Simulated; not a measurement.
Input file of a DFT run on SrN2 with the program:

```yaml
crystal:
  lattice:
    - [-1.9351971945, 1.9351971945, 3.1646632629]
    - [1.9351971945, -1.9351971945, 3.1646632629]
    - [1.9351971945, 1.9351971945, -3.1646632629]
  atoms:
    - { symbol: Sr, position: [0.0, 0.0, 0.0] }
    - { symbol: "N", position: [0.4006189578, 0.4006189578, 0.0] }
    - { symbol: "N", position: [0.5993810422, 0.5993810422, 0.0] }
basis:
  ecutwfc: 420
  ecutrho_ratio: 4
kpoints:
  mp_grid: { grid: [12, 12, 12] }
hamiltonian:
  xc: pbe
scf:
  occupations: { method: gaussian, width: 0.05 }
output:
  forces: true
  stress: true
  eigenvalues: true
relax:
  f_tol: 0.01
  max_steps: 40
  cell: { stress_tol: 0.1, fix: [volume] }
```

Launched as:
```sh
dft run input.yaml --threads 2 --pin off --max-ram 2662MiB --backend cpu --events-out ev --progress --plain --runs-dir out
```

The chain of runs began from a cell as deposited in COD, expanded in volume.

Question: Before reading the output: what should come out?

Answer: Energy lowered by 0.6 meV/atom, pressure -1.2 GPa, gap on the mesh zero (metallic) (PBE, scalar-relativistic).

Question: About how long does the run take on 2 threads of Arm Neoverse V2 (shared host), and how much memory does it need?

Answer: About 13 s, with a peak of 0.4 GiB.

What the program printed, in part:

```
Pseudopotentials: kind: paw
Pseudopotential: Sr, paw, valence charge 10, recommended cutoff 420 eV (normal), Sr.paw
Pseudopotential: N, paw, valence charge 5, recommended cutoff 420 eV (normal), N.paw
Crystal: 3 atoms, lattice volume = 47.407 Å³
Basis set: ecut = 420 eV, 935 PW (Γ), exchange–correlation on 60×60×60 points (8 copies of the dense FFT grid, shifted against one another)
Bands: 14, of which v1, the nominal top of the filled ones, is band 10 counted from 1 (9 counted from 0)
Symmetry: 16 space group operations
Space group: I4/mmm (ITA 139), of the structure as read, at distance tolerance 3.6e-5 Å
k-points: 163 of 1728
Initial density: superposition of atomic densities (neutral atoms: chi_scale 0, normalization atom), corrected by the library's trained network
Initial wavefunctions: pseudopotential atomic-orbital guess
Functional: x = pbe(κ = 0.804, μ = 0.21951), c = pbe(β = 0.06672)
```

SCF trace (energy estimate counted from the last row; the run made several SCF loops, for ionic steps, more bands or searches for a lower state, numbered loop.iteration):
```tsv
iteration	ΔE (eV)	density residual (eV)
1.1	0.006	3.90e-4
1.2	2.6e-03	3.58e-4
1.3	2.0e-03	4.20e-5
1.4	1.9e-03	8.19e-6
1.5	1.9e-03	8.56e-7
1.6	1.9e-03	1.43e-7
1.7	1.9e-03	2.12e-8
2.1	2.9e-04	2.21e-4
2.2	3.2e-04	7.68e-5
2.3	3.5e-04	8.18e-6
2.4	3.5e-04	7.52e-7
2.5	3.5e-04	2.21e-8
3.1	5.3e-05	1.12e-4
…	…	…
5.2	0.000	9.44e-9
5.3	0.000	1.86e-9
5.4	0.000	4.01e-10
5.5	0.000	4.76e-11
```

```
SCF converged after 5 iterations
Free energy (F): -4313.670042 eV
E sigma→0 (E₀):  -4313.669365 eV
Entropy (-TS):   -0.001354 eV (-0.451 meV/atom)
Fermi energy:    9.286233 eV
--- Per-component energies (eV) ---
  E_band       = -96.483895
  E_kinetic    = 504.402486
  E_local      = -1053.503046  (includes V_loc(G=0)·N_el)
  E_nonlocal   = 294.112232
  E_hartree    = 275.064110
  E_xc         = -292.668581
  E_vxc        = -313.584306  (∫ρ·V_xc dr)
  E_paw        = -2948.483398  (= ΣΔE_a)
  E_vpaw       = -78.039751  (= ΣTr[D̂ρ^β])
  E_aug_tail   = 0.000192  (compensation charges beyond the density's cutoff)
  E_ewald      = -1092.592682
  E_smearing   = -0.001354  (= −TS)
--- Forces (eV/Å), atoms counted from 1 ---
  atom   1  Sr     0.00000000     0.00000000     0.00000000
  atom   2  N      0.00000000     0.00000000    -0.00013825
  atom   3  N      0.00000000     0.00000000     0.00013825
--- Stress (GPa, compression-positive) ---
       -1.221589       0.000000       0.000000
        0.000000      -1.221589       0.000000
        0.000000       0.000000      -1.293310
  P = ⅓ Tr σ = -1.2455 GPa (-12.455 kbar)
--- Band table (eV; the first three rows and the last of 163) ---
  k-point 0: bands = ["-26.1933", "-12.4997", "-8.1839", "-8.1839", "-8.0380", "-0.8002", "1.7984", "3.0698", "3.0698", "8.3190", "8.3190", "11.4302", "11.4735", "13.8768"]
  k-point 1: bands = ["-26.1889", "-12.5211", "-8.2015", "-8.1523", "-8.0503", "-0.8177", "1.8048", "2.9255", "3.0528", "8.1857", "8.5128", "11.7143", "11.7228", "14.1262"]
  k-point 2: bands = ["-26.1770", "-12.5618", "-8.2495", "-8.1112", "-8.0844", "-0.8556", "1.8119", "2.6916", "3.0163", "7.8506", "9.0282", "12.3275", "12.4284", "14.8062"]
  k-point 162: bands = ["-26.1553", "-12.4468", "-8.6172", "-8.2971", "-8.2971", "-1.0626", "2.8390", "2.8390", "3.2818", "9.9097", "10.5136", "10.5136", "12.8901", "14.6995"]
--- Relaxed structure (4 steps of the walk, 4 accepted, 1 SCFs on fresh bases) ---
  F+E_penalty+E_count = -4313.67004202 eV   max|allowed force component| = 1.383e-4 eV/Å   (the final SCF, on the basis selected at the relaxed cell)
  cell:  # Å, volume = 47.4065 Å³
    - [-1.93798, 1.93798, 3.15557]
    - [1.93798, -1.93798, 3.15557]
    - [1.93798, 1.93798, -3.15557]
  atoms:
    - { symbol: Sr, position: [0.00000, 0.00000, 0.00000] }
    - { symbol: N, position: [0.40096, 0.40096, 0.00000] }
    - { symbol: N, position: [0.59904, 0.59904, 0.00000] }
```

Absolute energies hang on the potentials; compare differences alone.
